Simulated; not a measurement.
LiCaAlF6: what each run costs

Cell: 18 atoms, space group P-31c, a = 4.996 Å, b = 4.996 Å, c = 9.636 Å, α = 90.00°, β = 90.00°, γ = 120.00°.

All runs are DFT with the program on 1 thread of Arm Neoverse V2 (aarch64; 8 cores open to the job, memory cap 3.0 GiB, no GPU), a shared host.

**Question.** Rank the runs by wall time, shortest first.
A. relaxation of the ions, PBE, 420 eV, 5×5×2 k-points, smearing 0.02 eV
B. dielectric tensor by linear response, PBE, 420 eV, 5×5×2 k-points, fixed occupations
C. core holes on 5 sites, PBE, 420 eV, 5×5×2 k-points, fixed occupations, 36 atoms

**Answer.** A (24 s, 0.53 GiB), B (2.7 min, 1.2 GiB), C (21 min, 1.4 GiB).
